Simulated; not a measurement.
Input of a run:

File input.yaml:

```yaml
crystal:
  lattice:
    - [4.6554375016, 0.0, 0.0]
    - [-2.3277187508, 4.0317271421, 0.0]
    - [0.0, 0.0, 10.42318864]
  atoms:
    - { symbol: Hg, position: [0.68385847, 0.0, 0.3333333333] }
    - { symbol: Hg, position: [0.0, 0.68385847, 0.6666666667] }
    - { symbol: Hg, position: [0.31614153, 0.31614153, 0.0] }
    - { symbol: Te, position: [0.51442905, 0.0, 0.8333333333] }
    - { symbol: Te, position: [0.0, 0.51442905, 0.1666666667] }
    - { symbol: Te, position: [0.48557095, 0.48557095, 0.5] }
kpoints:
  mp_grid: { grid: [7, 7, 3] }
  band_path:
    path:
      - [0.0, 0.0, 0.0]
      - [0.5, 0.0, 0.0]
      - [0.3333333333, 0.3333333333, 0.0]
      - [0.0, 0.0, 0.0]
      - [0.0, 0.0, 0.5]
      - [0.5, 0.0, 0.5]
      - [0.3333333333, 0.3333333333, 0.5]
      - [0.0, 0.0, 0.5]
    npoints: 8
scf:
  occupations: { method: fermi_dirac, width: 0.05 }
hamiltonian:
  xc: pbesol
  pseudopotentials: { kind: all_electron, lapw: { basis_error: 0.002 } }
output:
  forces: true
  stress: true
  eigenvalues: true
```

Potentials or basis: all-electron LAPW, scalar-relativistic.

Launch:

```sh
$ dft run input.yaml --threads 4 --pin off --max-ram 12288MiB --backend cpu --events-out ev --progress --plain --runs-dir out
```

Task: What does it give for the band gap on the k mesh?

Result: 0.64 eV, indirect (least direct gap 0.79 eV).

Task: Predict the band gap along the path.

Result: 0.61 eV, indirect (least direct gap 0.78 eV).

Task: What does it give for the largest force?

Result: 0.031 eV/Å.

Task: Estimate the pressure.

Result: -1.7 GPa.

Levels at the corners of the path, in eV from the valence-band top:
| point | band 99 | band 100 | band 101 | band 102 | band 103 | band 104 | band 105 | band 106 |
| --- | --- | --- | --- | --- | --- | --- | --- | --- |
| Γ | -1.23 | -0.20 | -0.18 | -0.18 | 0.61 | 2.13 | 2.13 | 3.05 |
| M | -2.02 | -1.33 | -1.05 | -0.88 | 0.70 | 1.54 | 1.75 | 2.55 |
| K | -2.69 | -1.37 | -0.99 | -0.99 | 0.83 | 1.55 | 1.55 | 4.75 |
| Γ | -1.23 | -0.20 | -0.18 | -0.18 | 0.61 | 2.13 | 2.13 | 3.05 |
| A | -1.27 | -0.27 | -0.27 | 0.00 | 1.43 | 1.43 | 2.05 | 2.64 |
| L | -2.02 | -1.92 | -1.06 | -0.79 | 0.98 | 1.57 | 2.31 | 2.62 |
| H | -2.28 | -2.28 | -2.02 | -0.92 | 1.73 | 2.16 | 2.16 | 3.78 |
| A | -1.27 | -0.27 | -0.27 | 0.00 | 1.43 | 1.43 | 2.05 | 2.64 |

Caveat: spin-orbit coupling is left out, which moves the levels of the heavy elements. As with any semilocal functional, this PBEsol gap is likely too small.

Timing: the PBEsol band structure behind this (6 atoms in its input) took 4.3 min of wall time on 4 threads of AMD EPYC 7571, with a peak memory of 1.2 GiB. The host was shared, so the time is rough. The program was a development build.
